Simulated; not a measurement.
The system is BeSe.

```xyz
2
Lattice="0.0000 2.5350 2.5350 2.5350 0.0000 2.5350 2.5350 2.5350 0.0000" Properties=species:S:1:pos:R:3 pbc="T T T"
Se    3.8025    3.8025    3.8025
Be    0.0000    0.0000    0.0000
```

A run of the program on this cell left the log below. Logs are shortened: lines on timing, memory, paths and dates and some standing lists are left out, and cuts for length are marked.

```text
Warning: RAYON_NUM_THREADS=2 ignored (pool sized by the plan → 2); use --threads N
scf.n_extra_bands = 6 over 9 filled bands (N_el = 18.0): the run solves 15 bands
Engine: dft, aarch64-unknown-linux-gnu
Pseudopotentials: kind: paw
Pseudopotential: Se, paw, valence charge 16, recommended cutoff 500 eV (meta_gga), Se.paw
Pseudopotential: Be, paw, valence charge 2, recommended cutoff 500 eV (meta_gga), Be.paw
Functional definition: r2SCAN
  parameter k0 = 0.174
  parameter k1 = 0.065
  parameter a1 = 4.9479
  exchange = r2scan_x(k0 = k0, k1 = k1, a1 = a1)
  correlation = r2scan_c
Crystal: 2 atoms, lattice volume = 32.581 Å³
Basis set: ecut = 500 eV, 869 PW (Γ), exchange–correlation on 108×108×108 points (64 copies of the dense FFT grid, shifted against one another)
Bands: 15, of which v1, the nominal top of the filled ones, is band 9 counted from 1 (8 counted from 0)
Symmetry: 24 space group operations
Space group: F-43m (ITA 216), of the structure as read, at distance tolerance 3.2e-5 Å
k-points: 35 of 729 (time reversal used)
Non-local potential: Se, projectors of the file, l = 0: 2, l = 1: 2, l = 2: 3, l = 3: 1
Non-local potential: Be, projectors of the file, l = 0: 2, l = 1: 2, l = 2: 1
PAW form: soft (Blöchl's): semilocal exchange-correlation on the pseudo side does not see the compensation charge
PAW frozen core: Se, regenerated for the run's functional (the file was generated under x = pbe(κ = 0.804, μ = 0.2195149727645171), c = pbe(β = 0.06672455060314922))
PAW frozen core: Be, regenerated for the run's functional (the file was generated under x = pbe(κ = 0.804, μ = 0.2195149727645171), c = pbe(β = 0.06672455060314922))
PAW one-centre angular grid: Se, 590 points (default); XC on 160 Gauss nodes
PAW one-centre angular grid: Be, 302 points (default); XC on 255 of its mesh's 2635 points in the sphere
Initial density: superposition of atomic densities (neutral atoms: chi_scale 0, normalization atom), corrected by the library's trained network
Initial wavefunctions: pseudopotential atomic-orbital guess
Functional: x = r2scan, c = r2scan; τ floored in thin density (d = 2e-4 eV/Å³)
SCF iter   1: F=—  HF=-5573.259204 eV  |F-HF|=—  |Δ(HF+E_count)|=         —  Δρ=5.31e-3  dr2=1.35e-2  dr2_τ=2.80e-2  ethr=1.77e-3  ⟨swp⟩=5.6  Hψ=3071  notcnv=0
preconditioner: auto → none  [insulator: Δε(μ)=3.054 eV  Ē_g=15.286 eV  σ=0.050 eV  W_gap=1.00  n_scr=8 (ndim 8)  ℏωp=18.4 eV  f_vac=0.009  D(μ)=0.00/eV (n_scr^D=0)  ε∞_Penn≈2.4]
SCF iter   2: F=—  HF=-5573.314210 eV  |F-HF|=—  |Δ(HF+E_count)|=   5.50e-2  Δρ=2.25e-3  dr2=1.31e-3  dr2_τ=8.89e-5  ethr=7.52e-5  ⟨swp⟩=3.0  Hψ=1266  notcnv=0  defer=64
SCF iter   3: F=—  HF=-5573.314760 eV  |F-HF|=—  |Δ(HF+E_count)|=   5.50e-4  Δρ=8.55e-4  dr2=1.56e-4  dr2_τ=4.82e-6  ethr=7.26e-6  ⟨swp⟩=3.0  Hψ=770  notcnv=0  defer=64
SCF iter   4: F=—  HF=-5573.314832 eV  |F-HF|=—  |Δ(HF+E_count)|=   7.20e-5  Δρ=1.49e-4  dr2=4.19e-6  dr2_τ=1.21e-7  ethr=8.68e-7  ⟨swp⟩=2.0  Hψ=594  notcnv=0  defer=64
SCF iter   5: F=—  HF=-5573.314833 eV  |F-HF|=—  |Δ(HF+E_count)|=   1.04e-6  Δρ=2.35e-5  dr2=1.66e-7  dr2_τ=3.14e-9  ethr=2.33e-8  ⟨swp⟩=2.0  Hψ=560  notcnv=0  defer=64
SCF iter   6: F=-5573.314834 eV  HF=-5573.314834 eV  |F-HF|=7.92e-9  |Δ(HF+E_count)|=   1.79e-7  Δρ=4.42e-6  dr2=3.70e-9  dr2_τ=1.07e-10  ethr=5.56e-10  ⟨swp⟩=8.1  Hψ=2531  notcnv=0
SCF 1 converged in 6 iterations: F = -5573.314834 eV  dr2 = 3.70e-9
  greatest PAW one-centre occupation: 1.000 electrons in one spin orbital (limit 2), on the Se atom at site 0 (counted from 0), in its partial waves of l = 2
NSCF: frozen V_eff on 142 k-points
SCF converged after 6 iterations
Free energy (F): -5573.314834 eV
Harris-Foulkes:  -5573.314834 eV  (|F-HF|=7.92e-9)
Internal energy: -5573.314834 eV  (E = F + TS)
E sigma→0 (E₀):  -5573.314834 eV
Fermi energy:    8.852534 eV
--- Per-component energies (eV) ---
  E_band       = -387.780675
  E_kinetic    = 140.932780
  E_local      = -2482.214602  (includes V_loc(G=0)·N_el)
  E_nonlocal   = -591.942656
  E_hartree    = 1230.885637
  E_xc         = -118.259972
  E_vxc        = -129.315632  (∫ρ·V_xc dr)
  E_paw        = -1985.224318  (= ΣΔE_a)
  E_vpaw       = 206.958818  (= ΣTr[D̂ρ^β])
  E_aug_tail   = -0.000213  (compensation charges beyond the density's cutoff)
  E_vtau       = 6.029969  (kinetic-family band-sum trace: ∫τ·v_τ [+ j·A + Jᵃ·Aᵃ] dr)
  E_ewald      = -1765.714693
  E_core_change = -1.776797  (= ΣΔE_core)
  E_smearing   = -0.000000  (= −TS)
  E_closure    = 0.000000  (closes the sum)
  Σ components = -5573.314834   (vs F -5573.314834, Δ=0.00e0)
--- Forces (eV/Å), atoms counted from 1 ---
  atom   1  Se     0.00000000     0.00000000     0.00000000
  atom   2  Be    -0.00000000     0.00000000     0.00000000
  max |Σ_I F_I| component: 3.19e-16 eV/Å
--- Stress (GPa, compression-positive) ---
        4.773110      -0.000000      -0.000000
        0.000000       4.773110       0.000000
       -0.000000       0.000000       4.773110
  P = ⅓ Tr σ = 4.7731 GPa (47.731 kbar)
--- Band table (eV; the first three rows and the last of 35) ---
  k-point 0: bands = ["-40.1555", "-40.1555", "-40.1555", "-40.1460", "-40.1460", "-7.3171", "7.3189", "7.3189", "7.3189", "12.7919", "12.8986", "12.8986", "12.8986", "20.5685", "20.6475"]
  k-point 1: bands = ["-40.1554", "-40.1553", "-40.1553", "-40.1460", "-40.1460", "-7.1804", "6.1902", "7.1347", "7.1347", "12.7189", "13.2108", "13.2108", "14.1274", "19.8064", "19.8064"]
  k-point 2: bands = ["-40.1551", "-40.1550", "-40.1550", "-40.1460", "-40.1460", "-6.7976", "4.1865", "6.7429", "6.7429", "12.6104", "13.7704", "13.7704", "16.2470", "19.2989", "19.2989"]
  k-point 34: bands = ["-40.1547", "-40.1542", "-40.1531", "-40.1463", "-40.1454", "-5.2579", "2.4454", "3.2380", "4.0702", "13.7124", "14.7902", "15.5012", "17.3095", "20.8800", "22.8181"]
```

What input gives this log?

Band structure with r2SCAN, no spin polarisation. The files as run (others can give the same):

input.yaml
```yaml
crystal:
  lattice:
    - [0.0, 2.535, 2.535]
    - [2.535, 0.0, 2.535]
    - [2.535, 2.535, 0.0]
  atoms:
    - { symbol: Se, position: [0.75, 0.75, 0.75] }
    - { symbol: Be, position: [0.0, 0.0, 0.0] }
hamiltonian:
  xc: r2scan
  pseudopotentials: { kind: paw }
kpoints:
  mp_grid: { grid: [9, 9, 9] }
  band_path:
    path:
      - [[0.0, 0.0, 0.0], [0.5, 0.0, 0.5], [0.5, 0.25, 0.75], [0.375, 0.375, 0.75], [0.0, 0.0, 0.0], [0.5, 0.5, 0.5], [0.625, 0.25, 0.625], [0.5, 0.25, 0.75], [0.5, 0.5, 0.5], [0.375, 0.375, 0.75]]
      - [[0.625, 0.25, 0.625], [0.5, 0.0, 0.5]]
    npoints: 14
scf:
  occupations: { method: fermi_dirac, width: 0.05 }
  n_extra_bands: 6
output:
  forces: true
  stress: true
  eigenvalues: true
  fatbands: false
```

Potentials or basis: built-in PAW.
Run with:
```sh
$ dft run input.yaml --threads 2 --pin off --max-ram 5632MiB --backend cpu --events-out ev --progress --plain --runs-dir out
```

Caveat: the k mesh misses the band edges, so the gap on the mesh is wider than the one along the path; the PAW data sets come from PBE, with cores solved anew for the run's functional, which leaves a small shift of forces and pressure.

Time and hardware: the r2SCAN band structure behind this (2 atoms in its input) took 4.9 s (wall time) on 2 threads of Arm Neoverse V1, with a peak memory of 0.38 GiB. The host was shared, so the time is rough. The program was a development build.
